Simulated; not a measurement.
**Ta2O3 (C2/m) at 2 levels of theory**

One geometry, relaxed with PBE; plane waves with PAW potentials, scalar-relativistic. No spin polarisation. Gaps are the least over mesh and band path; pressure is positive in compression.

```cif
data_structure
_symmetry_space_group_name_H-M 'P 1'
_symmetry_Int_Tables_number 1
_cell_length_a 6.1255
_cell_length_b 6.1255
_cell_length_c 7.5882
_cell_angle_alpha 113.322
_cell_angle_beta 113.322
_cell_angle_gamma 26.727
_cell_volume 116.97
loop_
_atom_site_label
_atom_site_type_symbol
_atom_site_fract_x
_atom_site_fract_y
_atom_site_fract_z
_atom_site_occupancy
Ta1 Ta 0.16399 0.16399 0.34409 1
Ta2 Ta 0.83601 0.83601 0.65591 1
Ta3 Ta 0.34024 0.34024 0.14314 1
Ta4 Ta 0.65976 0.65976 0.85686 1
O1 O 0.13834 0.13834 0.05553 1
O2 O 0.86166 0.86166 0.94447 1
O3 O 0.18575 0.18575 0.65310 1
O4 O 0.81425 0.81425 0.34690 1
O5 O 0.47327 0.47327 0.70880 1
O6 O 0.52673 0.52673 0.29120 1
```

```tsv
level	cutoff (eV)	k mesh	gap (eV)	pressure (GPa)
PBE	420	14×14×6	0	0.0
```

Task: What comes out on the same cell with PBEsol?

Result:
```tsv
level	cutoff (eV)	k mesh	gap (eV)	pressure (GPa)
PBEsol	420	14×14×6	0	-8.2
```

Spin-orbit coupling matters for the bands of heavy elements and is left out.

It was relaxed from a Materials Project cell.

Wall-clock times with 10 atoms in the input, where recorded: PBE cell relaxation, 9 min; PBE single point, 11 min; PBEsol single point, 11 min. They ran on one thread of Intel Xeon Platinum 8259CL (Skylake/Cascade Lake). The times give a sense of scale, and aren't a controlled comparison. The hosts were shared, so the times are rough. The program was a development build.
